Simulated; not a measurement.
Crystal: TaC.

```
Ta C
1.0
     0.00000    2.22300    2.22300
     2.22300    0.00000    2.22300
     2.22300    2.22300    0.00000
Ta C
1 1
Cartesian
  0.0000 0.0000 0.0000
  2.2230 2.2230 2.2230
```

A run of the program on this cell left the log below. Logs are shortened: lines on timing, memory, paths and dates and some standing lists are left out, and cuts for length are marked.

```text
Warning: RAYON_NUM_THREADS=1 ignored (pool sized by the plan → 1); use --threads N
LAPW: plane waves up to 9.308 Å⁻¹, error target 1.0e-3 eV per atom; small_component_spin mean_spin; C in spheres of 0.912 Å, 6 of its electrons in bands, Dirac shells []; Ta in spheres of 1.311 Å, 43 of its electrons in bands, Dirac shells [] (how accurate: hamiltonian.pseudopotentials.lapw.basis_error, Limitations)
Engine: dft, x86_64-unknown-linux-gnu
Pseudopotentials: kind: all_electron
Pseudopotential: Ta, LAPW, valence charge 43, lapw/all_electron/scalar/gaussian/Ta, Koelling and Harmon's equation, gaussian nucleus
Pseudopotential: C, LAPW, valence charge 6, lapw/all_electron/scalar/gaussian/C, Koelling and Harmon's equation, gaussian nucleus
Functional definition: PBE
  parameter kappa = 0.804
  parameter beta = 0.06672455060314922
  exchange = pbe_x(kappa = kappa, mu = beta*pi^2/3)
  correlation = pbe_c(beta = beta)
Crystal: 2 atoms, lattice volume = 21.971 Å³
Basis set: ecut = 330.09130844712456 eV, 307 PW (Γ), exchange–correlation at level 2
Bands: 30, of which v1, the nominal top of the filled ones, is band 25 counted from 1 (24 counted from 0)
Symmetry: 48 space group operations
Space group: Fm-3m (ITA 225), of the structure as read, at distance tolerance 2.8e-5 Å
k-points: 47 of 1000
Non-local potential: Ta, projectors of the file, none
Non-local potential: C, projectors of the file, none
Initial density: superposition of atomic densities (chi_scale 0.1, normalization cell, long waves kept (reshape's long-wave potential 0.00 eV rms))
Initial wavefunctions: plane waves of lowest kinetic energy (no species holds an atomic orbital)
Functional: x = pbe(κ = 0.804, μ = 0.2195149727645171), c = pbe(β = 0.06672455060314922)
iter 1 solved again at ethr=1.12e-2 eV; its pass at ethr=1.00e-1 eV (dr2=5.51e0 eV) is discarded
SCF iter   1: F=—  HF=-425609.213404 eV  |F-HF|=—  |Δ(HF+E_count)|=         —  Δρ=1.39e-1  dr2=5.51e0  ethr=1.12e-2  ⟨swp⟩=2.0  Hψ=8511  notcnv=0
preconditioner: auto → none  [insulator: Δε(μ)=0.082 eV  Ē_g=23.365 eV  σ=0.024 eV  W_gap=0.87  n_scr=14 (ndim 8)  ℏωp=42.7 eV  f_vac=0.000  D(μ)=0.42/eV (n_scr^D=0)  ε∞_Penn≈4.3]
SCF iter   2: F=—  HF=-425608.008498 eV  |F-HF|=—  |Δ(HF+E_count)|=    1.20e0  Δρ=8.04e-2  dr2=1.65e0  ethr=1.12e-2  ⟨swp⟩=3.0  Hψ=4324  notcnv=0
iter 3 solved again at ethr=5.26e-5 eV; its pass at ethr=3.37e-3 eV (dr2=2.58e-2 eV) is discarded
SCF iter   3: F=—  HF=-425607.161754 eV  |F-HF|=—  |Δ(HF+E_count)|=   8.47e-1  Δρ=1.26e-2  dr2=2.58e-2  ethr=5.26e-5  ⟨swp⟩=2.0  Hψ=7435  notcnv=0
SCF iter   4: F=—  HF=-425607.158194 eV  |F-HF|=—  |Δ(HF+E_count)|=         —  Δρ=3.71e-3  dr2=1.67e-3  ethr=5.26e-5  ⟨swp⟩=2.0  Hψ=4305  notcnv=0
the basis was enlarged: its passes take 260.5 KiB over the memory plan, 1 of 1 planned eigensolver slots
SCF iter   5: F=—  HF=-425607.157289 eV  |F-HF|=—  |Δ(HF+E_count)|=   9.05e-4  Δρ=1.08e-3  dr2=2.50e-4  ethr=3.41e-6  ⟨swp⟩=2.0  Hψ=4107  notcnv=0
SCF iter   6: F=—  HF=-425607.156972 eV  |F-HF|=—  |Δ(HF+E_count)|=   3.18e-4  Δρ=6.44e-5  dr2=3.39e-7  ethr=5.10e-7  ⟨swp⟩=2.0  Hψ=4107  notcnv=0
SCF iter   7: F=—  HF=-425607.156968 eV  |F-HF|=—  |Δ(HF+E_count)|=   3.10e-6  Δρ=2.57e-5  dr2=8.61e-8  ethr=6.92e-10  ⟨swp⟩=3.0  Hψ=4322  notcnv=0
SCF iter   8: F=-425607.156969 eV  HF=-425607.156969 eV  |F-HF|=5.82e-11  |Δ(HF+E_count)|=   6.37e-8  Δρ=1.99e-6  dr2=4.33e-10  ethr=1.76e-10  ⟨swp⟩=2.9  Hψ=4231  notcnv=0
SCF 1 converged in 8 iterations: F = -425607.156969 eV  dr2 = 4.33e-10
SCF converged after 8 iterations
Free energy (F): -425607.156969 eV
Harris-Foulkes:  -425607.156969 eV  (|F-HF|=5.82e-11)
Internal energy: -425607.156763 eV  (E = F + TS)
E sigma→0 (E₀):  -425607.156866 eV
Entropy (-TS):   -0.000206 eV (-0.103 meV/atom)
Fermi energy:    25.219161 eV
--- Per-component energies (eV) ---
  E_band       = -4536.183744
  E_kinetic    = 474971.553066
  E_xc         = -8772.064602
  E_electrostatic = -891806.645227  (all electrons and nuclei)
  E_smearing   = -0.000206  (= −TS)
  E_closure    = 0.000000  (closes the sum)
  E_atoms      = -425587.002380  (free atoms, spherical and without spin; not in F)
  Σ components = -425607.156969   (vs F -425607.156969, Δ=0.00e0)
  Basis errors (estimates in eV, not in F): energy 3.5e-4 per atom: plane waves 3.2e-4 (1.8e-4 summed), levels above the bands 0.0e0, relativity 4.4e-8, radial functions 2.9e-5, core shells 2.1e-7; eigenvalues (radial functions only) 3.8e-6; not estimated: angular momenta, meshes, grids; target (lapw.basis_error) 1.0e-3; muffin-tin radii C 0.912 Å, Ta 1.311 Å
--- Forces (eV/Å), atoms counted from 1 ---
  atom   1  Ta    -0.00000000     0.00000000    -0.00000000
  atom   2  C      0.00000000    -0.00000000    -0.00000000
  max |Σ_I F_I| component: 1.58e-30 eV/Å
--- Stress (GPa, compression-positive) ---
        6.520790       0.000000       0.000000
        0.000000       6.520790      -0.000000
        0.000000      -0.000000       6.520790
  P = ⅓ Tr σ = 6.5208 GPa (65.208 kbar)
--- Band table (eV; the first three rows and the last of 47) ---
  k-point 0: bands = ["-370.7523", "-370.7523", "-370.7523", "-240.5723", "-192.3084", "-192.3084", "-192.3084", "-192.3045", "-192.3045", "-43.4400", "-9.7096", "-9.7096", "-9.7096", "4.7781", "4.7793", "4.7793", "4.7793", "4.8276", "4.8276", "4.8276", "10.4510", "23.9573", "23.9573", "23.9573", "24.8025", "24.8025", "24.8025", "25.9679", "25.9679", "31.9072"]
  k-point 1: bands = ["-370.7523", "-370.7523", "-370.7523", "-240.5723", "-192.3084", "-192.3084", "-192.3084", "-192.3045", "-192.3045", "-43.4355", "-9.7838", "-9.7171", "-9.7171", "4.7778", "4.7809", "4.7824", "4.7824", "4.8242", "4.8242", "4.8277", "10.7330", "22.7491", "23.1929", "23.1929", "24.5055", "24.5055", "25.4411", "27.5895", "27.5895", "32.4335"]
  k-point 2: bands = ["-370.7523", "-370.7523", "-370.7523", "-240.5723", "-192.3084", "-192.3084", "-192.3084", "-192.3045", "-192.3045", "-43.4235", "-9.9735", "-9.7364", "-9.7364", "4.7740", "4.7879", "4.7901", "4.7901", "4.8157", "4.8157", "4.8281", "11.5245", "20.9563", "21.7712", "21.7712", "25.2138", "25.2138", "26.0154", "29.9090", "29.9090", "33.5192"]
  k-point 46: bands = ["-370.7523", "-370.7523", "-370.7523", "-240.5723", "-192.3084", "-192.3084", "-192.3084", "-192.3045", "-192.3045", "-43.3761", "-10.2266", "-10.1045", "-9.9753", "4.7935", "4.7957", "4.7970", "4.8024", "4.8063", "4.8065", "4.8126", "13.3473", "20.2591", "20.2870", "20.3476", "25.9722", "27.8178", "29.4585", "30.1743", "31.8518", "37.1467"]
```

Question: Write the input and the command behind it.

Answer: Single point with PBE, no spin polarisation. The files as run (others can give the same):

input.yaml
```yaml
crystal:
  lattice:
    - [0.0, 2.223, 2.223]
    - [2.223, 0.0, 2.223]
    - [2.223, 2.223, 0.0]
  atoms:
    - { symbol: Ta, position: [0.0, 0.0, 0.0] }
    - { symbol: C, position: [0.5, 0.5, 0.5] }
kpoints:
  mp_grid: { grid: [10, 10, 10] }
scf:
  occupations: { method: gaussian, width: 0.024 }
hamiltonian:
  xc: pbe
  pseudopotentials: { kind: all_electron, lapw: { basis_error: 0.001 } }
output:
  forces: true
  stress: true
  eigenvalues: true
```

Potentials or basis: all-electron LAPW, scalar-relativistic.
Command:
```sh
$ dft run input.yaml --threads 1 --pin off --max-ram 3072MiB --backend cpu --events-out ev --progress --plain --runs-dir out
```

The PBE single point behind this (2 atoms in its input) took 7.9 s (wall time) on one thread of Intel Xeon Platinum 8488C (Sapphire Rapids), with a peak memory of 0.37 GiB. The host was shared with other jobs. The program was a development build.
